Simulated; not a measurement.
Gradients around a point defect in In2O3 with Hf replacing In

Defect: Hf replacing In, cell charge +1, 40 atoms; a supercell of In2O3 (corundum type, R-3c) built from an entry of the Crystallography Open Database (COD), with all atoms left at the host's positions.

Space group R3:H (No. 146); a = 10.9740, c = 14.5100 Å, γ = 120.00°.

```
site  Wyckoff  site symmetry       x       y       z
  Hf       3a             3.  0.0000  0.0000  0.3573
 In2       9b              1  0.1667  0.8333  0.6906
 In5       3a             3.  0.0000  0.0000  0.1427
 In6       9b              1  0.1667  0.8333  0.4760
 In9       3a             3.  0.0000  0.0000  0.6427
In10       9b              1  0.8333  0.1667  0.3094
In13       3a             3.  0.0000  0.0000  0.8573
In14       9b              1  0.8333  0.1667  0.5240
 O17       9b              1  0.8157  0.9823  0.5833
 O18       9b              1  0.3157  0.4823  0.5833
 O19       9b              1  0.1490  0.1490  0.2500
 O20       9b              1  0.3157  0.9823  0.5833
 O29       9b              1  0.1843  0.0177  0.4167
 O30       9b              1  0.6843  0.5177  0.4167
 O31       9b              1  0.8510  0.8510  0.7500
 O32       9b              1  0.6843  0.0177  0.4167
```

One atom of each set is listed; the run and its k-mesh use a cell of 40 atoms with edges of 7.97, 7.97, 7.97 Å.

Method: Kohn–Sham DFT, PBE, plane waves and PAW, scalar-relativistic, 420 eV cutoff, Γ-centred 3×3×3 k-points, Fermi–Dirac smearing 0.01 eV, cell charge +1.

V_zz is the principal component of the electric field gradient with the largest magnitude, η = (V_xx − V_yy)/V_zz and C_Q = eQV_zz/h.

Moments used: Q(177Hf) = 3365 mb; Q(17O) = -25.58 mb; Q(115In) = 772.0 mb.

The last gradient column comes from a run on the pure host: its own cell of 10 atoms at the same lattice, PBE, 6×6×6 k-points, atoms as given. Small differences can come from the two k-meshes. Its pressure is 8 GPa.

**Question.** What gradients do the nuclei at and around the defect feel?

**Answer.** The run is not spin-polarised.

| site | atoms alike | distance (Å) | V_zz (10²¹ V/m²) | η | C_Q (MHz) | V_zz (η) in the pure host |
| --- | --- | --- | --- | --- | --- | --- |
| Hf | 1 | 0.00 | 13.39 | 0.00 | 1089 | In 4.85 (0.00) |
| O29 | 3 | 2.12 | 3.32 | 0.91 | -2.05 | -4.54 (0.54) |
| O19 | 3 | 2.26 | -4.58 | 0.46 | 2.83 | -4.54 (0.54) |
| In5 | 1 | 3.11 | 5.16 | 0.00 | 96.3 | 4.85 (0.00) |
| In10 | 3 | 3.24 | 4.90 | 0.26 | 91.4 | 4.85 (0.00) |
| In6 | 3 | 3.61 | 4.74 | 0.51 | 88.6 | 4.85 (0.00) |
| O32 | 3 | 3.67 | -4.30 | 0.56 | 2.66 | -4.54 (0.54) |
| O17 | 3 | 3.81 | -4.36 | 0.61 | 2.70 | -4.54 (0.54) |
| In14 | 3 | 3.99 | 5.56 | 0.45 | 104 | 4.85 (0.00) |
| In9 | 1 | 4.14 | 4.66 | 0.00 | 87.0 | 4.85 (0.00) |
| O20 | 3 | 4.15 | -4.93 | 0.51 | 3.05 | -4.54 (0.54) |
| O30 | 3 | 4.42 | -4.74 | 0.52 | 2.93 | -4.54 (0.54) |
| O18 | 3 | 5.12 | -4.57 | 0.55 | 2.83 | -4.54 (0.54) |
| In13 | 1 | 6.78 | 4.83 | 0.00 | 90.2 | 4.85 (0.00) |

The nearest sites are listed, then the nearest (where missing) and the farthest of each element: 14 of 16 sites, with |V_zz| up to 4.83 on the others.

Against the pure host, among the host's own atoms, the gradient tensor moves most on O29 at 2.12 Å, by 3.29 along its most changed direction (V_zz from -4.54 to 3.32, now along another axis); on In13, the farthest listed (6.78 Å), it moves by 0.02. On O29 the largest value lies along another axis than in the host, so the two V_zz can't be compared directly.

The impurity has 6 O at 2.12–2.26 Å.

The defect repeats with the cell of 40 atoms, so it feels its images. In14, O30, O18 and In13 lie about as near to a second image as to the first, so V_zz and η there (zeros too) aren't those beside a lone defect. A uniform background compensates the cell's charge. Without spin–orbit coupling the gradients at and beside Hf can be off by some per cent, at some sites by more. The cell keeps the host's lattice, and with the defect in it the PBE pressure is 8 GPa (in a charged cell this depends on the convention for the mean potential). The neighbours have not yet relaxed around the defect (largest force 1.9 eV/Å), and relaxing can change the values around it severalfold. Where η is near 1 the sign of V_zz means little.

Time and hardware: of two timed runs behind this (inputs of 10 to 40 atoms), the shorter needed 34 s of wall time and the longer 2.4 min, on one thread of Arm Neoverse N1 or Intel Xeon Platinum 8259CL (Skylake/Cascade Lake). Launch command: `dft run input.yaml --threads 1 --pin off --max-ram 3072MiB --backend cpu --events-out ev --progress --plain --runs-dir out`. The machines were shared, and the program was a development build.
